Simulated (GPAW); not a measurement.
# BN (F-43m) in GPAW: further runs

One crystal, BN, is run at these levels: BLYP+D4, PBE, RPBE; tasks: relaxation of cell and atoms, single point.

Everything below comes from runs of GPAW 26.7.0. Logs are shortened: lines on timing, memory, paths and dates and some standing lists are left out, and cuts for length are marked. The log counts tension as positive stress, the text compression.

### Step 1. The structure

Symmetry: F-43m, No. 216, cubic system. Conventional cell: a = 3.626 Å, b = 3.626 Å, c = 3.626 Å, α = 90.00°, β = 90.00°, γ = 90.00°. Around N (site symmetry -43m) lie 4 B at 1.57 Å. Around B (site symmetry -43m) lie 4 N at 1.57 Å.

The cell is a database's computed one.

### Step 2. Relaxation of cell and atoms, BLYP+D4

File run.py:

```python
from ase.calculators.mixing import SumCalculator
from ase.filters import FrechetCellFilter
from ase.io import read, write
from ase.optimize import BFGS
from dftd4.ase import DFTD4
from gpaw import GPAW, PW, setup_paths

setup_paths.insert(0, '.')

atoms = read('BN.xyz')

calc = GPAW(mode=PW(800),
            xc='BLYP',
            kpts={'size': (13, 13, 13), 'gamma': True},
            occupations={'name': 'fermi-dirac', 'width': 0.05},
            nbands=11,
            convergence={'density': 1e-05, 'forces': 0.0001},
            eigensolver='davidson',
            maxiter=150,
            txt='gpaw.txt')
atoms.calc = SumCalculator([calc, DFTD4(method='blyp')])
opt = BFGS(FrechetCellFilter(atoms), trajectory='relax.traj', logfile='-')
done = opt.run(fmax=0.01, steps=40)
calc.write('gs.gpw')
write('result.traj', atoms)
print('Converged:', done)
print('Cell:', atoms.cell.cellpar().round(4))
print('Volume:', round(atoms.get_volume(), 4))
print(atoms.get_scaled_positions().round(5))
```

File BN.xyz:

```xyz
2
Lattice="0.0000000000 1.8130010000 1.8130010000 1.8130010000 0.0000000000 1.8130010000 1.8130010000 1.8130010000 0.0000000000" Properties=species:S:1:pos:R:3 pbc="T T T"
N      0.9065005000      0.9065005000      0.9065005000
B      0.0000000000      0.0000000000      0.0000000000
```

Potentials or basis: PAW data sets generated in the run's folder for this functional, pw.

Launch:

```console
$ gpaw-setup -f BLYP B N
$ OMP_NUM_THREADS=1 python run.py
```

gpaw.txt:

```text
__  _  _
 | _ |_)|_||  |
 |__||  | ||/\| - 26.7.0

Input parameters:
  mode=PW(ecut=800.0),
  convergence={'density': 1e-05, 'forces': 0.0001},
  eigensolver=Davidson(niter=2),
  kpts=MonkhorstPack(size=(13, 13, 13), gamma=True),
  maxiter=150,
  nbands=11,
  occupations=Occupations(name='fermi-dirac', width=0.05),
  xc=XC(name='BLYP')

Diagonalizing LCAO Hamiltonian
Converting LCAO to pw mode

          N
       B

Atoms  # Å, Bohr magnetons
|   | symbol |        x |        y |        z |    initial magnetic moments |
|---|--------|----------|----------|----------|-----------------------------|
| 0 |      N | 0.906501 | 0.906501 | 0.906501 | ( 0.0000,  0.0000,  0.0000) |
| 1 |      B | 0.000000 | 0.000000 | 0.000000 | ( 0.0000,  0.0000,  0.0000) |

Unit cell  # Å
| periodic |        x |        y |        z |  lengths |    angles |
|----------|----------|----------|----------|----------|-----------|
|      yes | 0.000000 | 1.813001 | 1.813001 | 2.563971 | 60.000000 |
|      yes | 1.813001 | 0.000000 | 1.813001 | 2.563971 | 60.000000 |
|      yes | 1.813001 | 1.813001 | 0.000000 | 2.563971 | 60.000000 |

Number of symmetries: 24
Symmetry operations  # r_c * U_cc + t_c -> r_c
|    | kind |            matrix            |
|----|------|------------------------------|
|  0 |  E   |  1, 0, 0,  0, 1, 0,  0, 0, 1 |
|  1 |  σ   |  1, 0, 0,  0, 0, 1,  0, 1, 0 |
|  2 |  σ   |  1, 0,-1,  0, 1,-1,  0, 0,-1 |
|  3 |  C3  |  1, 0,-1,  0, 0,-1,  0, 1,-1 |
|  4 |  C3  |  1,-1, 0,  0,-1, 1,  0,-1, 0 |
|  5 |  σ   |  1,-1, 0,  0,-1, 0,  0,-1, 1 |
|  6 |  σ   |  0, 1, 0,  1, 0, 0,  0, 0, 1 |
|  7 |  C3  |  0, 1, 0,  0, 0, 1,  1, 0, 0 |
|  8 |  C2  |  0, 1,-1,  1, 0,-1,  0, 0,-1 |
|  9 |  S4  |  0, 1,-1,  0, 0,-1,  1, 0,-1 |
| 10 |  C3  |  0, 0, 1,  1, 0, 0,  0, 1, 0 |
| 11 |  σ   |  0, 0, 1,  0, 1, 0,  1, 0, 0 |
| 12 |  S4  |  0, 0,-1,  1, 0,-1,  0, 1,-1 |
| 13 |  C3  |  0, 0,-1,  0, 1,-1,  1, 0,-1 |
| 14 |  S4  |  0,-1, 1,  1,-1, 0,  0,-1, 0 |
| 15 |  C2  |  0,-1, 1,  0,-1, 0,  1,-1, 0 |
| 16 |  C3  |  0,-1, 0,  1,-1, 0,  0,-1, 1 |
| 17 |  S4  |  0,-1, 0,  0,-1, 1,  1,-1, 0 |
| 18 |  S4  | -1, 1, 0, -1, 0, 1, -1, 0, 0 |
| 19 |  C3  | -1, 1, 0, -1, 0, 0, -1, 0, 1 |
| 20 |  C3  | -1, 0, 1, -1, 1, 0, -1, 0, 0 |
| 21 |  S4  | -1, 0, 1, -1, 0, 0, -1, 1, 0 |
[... 127 lines left out ...]
convergence criteria:
- Maximum integral of absolute [dens]ity change: 1e-05 electrons / valence electron
- Maximum change in the atomic [forces] across last 2 cycles: 0.0001 eV/Ang OR
Maximum error relative to the maximum force is below inf
- Maximum [total energy] change in last 3 cyles: 0.0005 eV / valence electron
- Maximum integral of absolute [eigenst]ate change: 4e-08 eV^2 / valence electron
maximum number of iterations: 150

SCF iterations
|iter     | |      energy | eigst |  dens |force |
|---------|-|-------------|-------|-------|------|
|iter:   1| |  -17.341685 | +0.16 |       |      |
|iter:   2| |  -17.126495 | -1.72 | -0.70 |      |
|iter:   3| |  -16.330790 | -1.28 | -0.74 |      |
|iter:   4| |  -16.323718 | -2.79 | -1.37 |      |
|iter:   5| |  -16.323936 | -3.34 | -1.79 |      |
|iter:   6| |  -16.324050c| -4.97 | -2.49 |      |
|iter:   7| |  -16.324052c| -6.52 | -3.41 |      |
|iter:   8| |  -16.324053c| -7.78c| -4.18 |      |
|iter:   9| |  -16.324053c| -9.32c| -5.23c|      |
|iter:  10| |  -16.324053c|-10.69c| -5.92c|-15.83c|

Converged in 10 steps
Energy contributions relative to reference atoms: (reference = -2154.119193)

Energy contributions:
  Kinetic:          17.241608
  Coulomb:         -16.201144
  Zero:              0.088990
  External:          0.000000
  Xc:              -17.453507
  Entropy:          -0.000000
  Spinorbit:         0.000000
  ----------------------------
  Free energy:     -16.324053
  Extrapolated:    -16.324053
[... 26 lines left out ...]
Stress tensor  # eV/Ang^3
|         x |         y |         z |
|-----------|-----------|-----------|
| -0.032462 |  0.000000 |  0.000000 |
|  0.000000 | -0.032462 |  0.000000 |
|  0.000000 |  0.000000 | -0.032462 |

Forces  # eV/Ang
|       x |        y |        z |
|---------|----------|----------|
| 0.00000 | -0.00000 | -0.00000 |  # N    0
| 0.00000 |  0.00000 |  0.00000 |  # B    1

Diagonalizing LCAO Hamiltonian
Converting LCAO to pw mode

          N
       B

Atoms  # Å, Bohr magnetons
|   | symbol |        x |        y |        z |    initial magnetic moments |
|---|--------|----------|----------|----------|-----------------------------|
| 0 |      N | 0.905042 | 0.905042 | 0.905042 | ( 0.0000,  0.0000,  0.0000) |
| 1 |      B | 0.000000 | 0.000000 | 0.000000 | ( 0.0000,  0.0000,  0.0000) |

Unit cell  # Å
| periodic |        x |        y |        z |  lengths |    angles |
|----------|----------|----------|----------|----------|-----------|
|      yes | 0.000000 | 1.810084 | 1.810084 | 2.559846 | 59.999998 |
|      yes | 1.810084 | 0.000000 | 1.810084 | 2.559846 | 59.999998 |
|      yes | 1.810084 | 1.810084 | 0.000000 | 2.559846 | 59.999998 |

Number of symmetries: 6
Symmetry operations  # r_c * U_cc + t_c -> r_c
|   | kind |            matrix            |
|---|------|------------------------------|
| 0 |  E   |  1, 0, 0,  0, 1, 0,  0, 0, 1 |
| 1 |  σ   |  1, 0, 0,  0, 0, 1,  0, 1, 0 |
| 2 |  σ   |  0, 1, 0,  1, 0, 0,  0, 0, 1 |
| 3 |  C3  |  0, 1, 0,  0, 0, 1,  1, 0, 0 |
| 4 |  C3  |  0, 0, 1,  1, 0, 0,  0, 1, 0 |
| 5 |  σ   |  0, 0, 1,  0, 1, 0,  1, 0, 0 |

BZ-sampling:
  Number of BZ points: 2197
  Number of IBZ points: 231
[... 121 lines left out ...]
convergence criteria:
- Maximum integral of absolute [dens]ity change: 1e-05 electrons / valence electron
- Maximum change in the atomic [forces] across last 2 cycles: 0.0001 eV/Ang OR
Maximum error relative to the maximum force is below inf
- Maximum [total energy] change in last 3 cyles: 0.0005 eV / valence electron
- Maximum integral of absolute [eigenst]ate change: 4e-08 eV^2 / valence electron
maximum number of iterations: 150

SCF iterations
|iter     | |      energy | eigst |  dens |force |
|---------|-|-------------|-------|-------|------|
|iter:   1| |  -17.346136 | +0.17 |       |      |
|iter:   2| |  -17.130187 | -1.72 | -0.70 |      |
|iter:   3| |  -16.328391 | -1.27 | -0.74 |      |
|iter:   4| |  -16.321096 | -2.79 | -1.37 |      |
|iter:   5| |  -16.321309 | -3.34 | -1.80 |      |
|iter:   6| |  -16.321424c| -4.97 | -2.49 |      |
|iter:   7| |  -16.321426c| -6.51 | -3.41 |      |
|iter:   8| |  -16.321426c| -7.78c| -4.18 |      |
|iter:   9| |  -16.321426c| -9.32c| -5.23c|      |
|iter:  10| |  -16.321426c|-10.69c| -5.93c|-5.38c|

Converged in 10 steps
Energy contributions relative to reference atoms: (reference = -2154.119193)

Energy contributions:
  Kinetic:          17.662387
  Coulomb:         -16.519277
  Zero:              0.089040
  External:          0.000000
  Xc:              -17.553576
  Entropy:          -0.000000
  Spinorbit:         0.000000
  ----------------------------
  Free energy:     -16.321426
  Extrapolated:    -16.321426
[... 26 lines left out ...]
Stress tensor  # eV/Ang^3
|         x |         y |         z |
|-----------|-----------|-----------|
| -0.044014 |  0.000003 |  0.000003 |
|  0.000003 | -0.044014 |  0.000003 |
|  0.000003 |  0.000003 | -0.044014 |

Forces  # eV/Ang
|        x |        y |        z |
|----------|----------|----------|
|  0.00001 |  0.00001 |  0.00001 |  # N    0
| -0.00000 | -0.00000 | -0.00000 |  # B    1

Interpolating wave functions to new cell

          N
       B

Atoms  # Å, Bohr magnetons
|   | symbol |         x |         y |         z |    initial magnetic moments |
|---|--------|-----------|-----------|-----------|-----------------------------|
| 0 |      N |  0.901556 |  0.901556 |  0.901556 | ( 0.0000,  0.0000,  0.0000) |
| 1 |      B | -0.000000 | -0.000000 | -0.000000 | ( 0.0000,  0.0000,  0.0000) |

Unit cell  # Å
| periodic |         x |         y |         z |  lengths |    angles |
|----------|-----------|-----------|-----------|----------|-----------|
|      yes | -0.000001 |  1.803112 |  1.803112 | 2.549986 | 60.000042 |
|      yes |  1.803112 | -0.000001 |  1.803112 | 2.549986 | 60.000042 |
|      yes |  1.803112 |  1.803112 | -0.000001 | 2.549986 | 60.000042 |

Number of symmetries: 6
Symmetry operations  # r_c * U_cc + t_c -> r_c
|   | kind |            matrix            |
|---|------|------------------------------|
| 0 |  E   |  1, 0, 0,  0, 1, 0,  0, 0, 1 |
| 1 |  σ   |  1, 0, 0,  0, 0, 1,  0, 1, 0 |
| 2 |  σ   |  0, 1, 0,  1, 0, 0,  0, 0, 1 |
| 3 |  C3  |  0, 1, 0,  0, 0, 1,  1, 0, 0 |
| 4 |  C3  |  0, 0, 1,  1, 0, 0,  0, 1, 0 |
| 5 |  σ   |  0, 0, 1,  0, 1, 0,  1, 0, 0 |

BZ-sampling:
  Number of BZ points: 2197
  Number of IBZ points: 231
[... 121 lines left out ...]
convergence criteria:
- Maximum integral of absolute [dens]ity change: 1e-05 electrons / valence electron
- Maximum change in the atomic [forces] across last 2 cycles: 0.0001 eV/Ang OR
Maximum error relative to the maximum force is below inf
- Maximum [total energy] change in last 3 cyles: 0.0005 eV / valence electron
- Maximum integral of absolute [eigenst]ate change: 4e-08 eV^2 / valence electron
maximum number of iterations: 150

SCF iterations
|iter     | |      energy | eigst |  dens |force |
|---------|-|-------------|-------|-------|------|
|iter:   1| |  -16.314580 |       |       |      |
|iter:   2| |  -16.314091 | -4.99 | -2.17 |      |
|iter:   3| |  -16.312432c| -3.98 | -2.22 |      |
|iter:   4| |  -16.312430c| -5.64 | -3.05 |      |
|iter:   5| |  -16.312436c| -6.04 | -3.45 |      |
|iter:   6| |  -16.312436c| -7.16 | -4.25 |      |
|iter:   7| |  -16.312436c| -8.13c| -4.83 |      |
|iter:   8| |  -16.312436c|-10.04c| -6.18c|      |
|iter:   9| |  -16.312436c|-11.92c| -6.56c|-6.60c|

Converged in 9 steps
Energy contributions relative to reference atoms: (reference = -2154.119193)

Energy contributions:
  Kinetic:          18.682166
  Coulomb:         -17.288838
  Zero:              0.089016
  External:          0.000000
  Xc:              -17.794780
  Entropy:          -0.000000
  Spinorbit:         0.000000
  ----------------------------
  Free energy:     -16.312436
  Extrapolated:    -16.312436
[... 26 lines left out ...]
Stress tensor  # eV/Ang^3
|         x |         y |         z |
|-----------|-----------|-----------|
| -0.072496 |  0.000001 |  0.000001 |
|  0.000001 | -0.072496 |  0.000001 |
|  0.000001 |  0.000001 | -0.072496 |

Forces  # eV/Ang
|        x |        y |        z |
|----------|----------|----------|
| -0.00000 | -0.00000 | -0.00000 |  # N    0
|  0.00001 |  0.00001 |  0.00001 |  # B    1

# Writing to gs.gpw (mode='')
```

It took 76 s on 1 thread of Arm Neoverse V2, shared host; peak memory 0.22 GiB.

What came out:

| Item | Value |
| --- | --- |
| Free energy | -17.2493 eV |
| Relaxed volume | 5.86 Å³/atom |
| Relaxed cell | a = 2.550 Å, b = 2.550 Å, c = 2.550 Å, α = 60.00°, β = 60.00°, γ = 60.00° |
| Space group after relaxing (to 0.05 Å) | F-43m (No. 216) |
| Energy gained by relaxing | 1.1 meV/atom |
| Ionic steps | 3 |
| Pressure after relaxing | 0.1 GPa |
| Band gap on the k mesh | 4.95 eV, indirect (least direct gap 8.96 eV) |
| Dispersion energy per atom | -0.468 eV |

Step by step:
| step | energy change (eV) | largest force (eV/Å) | pressure (GPa) | volume (Å³) |
| --- | --- | --- | --- | --- |
| 1 | 0.0000 | 0.0000 | -6.06 | 11.92 |
| 2 | -0.0014 | 0.0000 | -4.30 | 11.86 |
| 3 | -0.0022 | 0.0000 | 0.06 | 11.72 |

Final structure:
```cif
data_structure
_symmetry_space_group_name_H-M 'P 1'
_symmetry_Int_Tables_number 1
_cell_length_a 2.5500
_cell_length_b 2.5500
_cell_length_c 2.5500
_cell_angle_alpha 60.000
_cell_angle_beta 60.000
_cell_angle_gamma 60.000
_cell_volume 11.72
loop_
_atom_site_label
_atom_site_type_symbol
_atom_site_fract_x
_atom_site_fract_y
_atom_site_fract_z
_atom_site_occupancy
N1 N 0.25000 0.25000 0.25000 1
B1 B 0.00000 0.00000 0.00000 1
```

Caveat: the real-space grid changes only in steps as the cell moves; an odd mesh through Γ misses points on the zone boundary, where band edges often lie. As with any semilocal functional, this BLYP gap is likely too small.

(Part 1 of 3 ends here.)
